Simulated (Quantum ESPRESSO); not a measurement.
The system is AgI.

```xyz
2
Lattice="0.0000 3.2365 3.2365 3.2365 0.0000 3.2365 3.2365 3.2365 0.0000" Properties=species:S:1:pos:R:3 pbc="T T T"
I     4.8548    4.8548    4.8548
Ag    0.0000    0.0000    0.0000
```

Measurements of this composition are mostly on another form, of space group No. 229.

```yaml
Program: Quantum ESPRESSO 7.5
Task: single point
Functional: PBE
Potentials_or_basis: SSSP 1.3 efficiency PBE
Cutoff: 816 eV
Density_cutoff: 5987 eV
k_mesh: 7 × 7 × 7
Occupations: fermi-dirac, width 0.05 eV
Spin: no spin polarisation
```

On this cell: pressure 2.5 GPa; largest force zero by symmetry; band gap on the k mesh 1.38 eV, direct.

The same run follows on a disturbed copy (atoms moved at random, drawn with an rms of 0.05 Å):

```
I Ag
1.0
     0.00000    3.23650    3.23650
     3.23650    0.00000    3.23650
     3.23650    3.23650    0.00000
I Ag
1 1
Direct
  0.75007 0.75306 0.74668
  0.00024 0.99459 0.99111
```

Task: What changes?

Result: The energy moves by +2.3 meV/atom; pressure 2.5 GPa; largest force 0.169 eV/Å; band gap on the k mesh 1.35 eV, direct.

Forces in eV/Å, atoms in the order of the input:
```
I   -0.132 -0.064 -0.085
Ag   0.132  0.064  0.085
```

Stress tensor (GPa, compression positive):
```
2.48 0.36 0.26
0.36 2.51 0.58
0.26 0.58 2.50
```

Caveats: spin-orbit coupling is left out, which moves the levels of the heavy elements.

Cost: of two timed runs behind this (PBE single point; inputs of 2 atoms), the shorter needed 31 s of wall time and the longer 3.9 min, on one thread of Arm Neoverse V1. Launch command: `OMP_NUM_THREADS=1 pw.x -in pw.in > pw.out`. The hosts were shared with other jobs, which can slow a run.
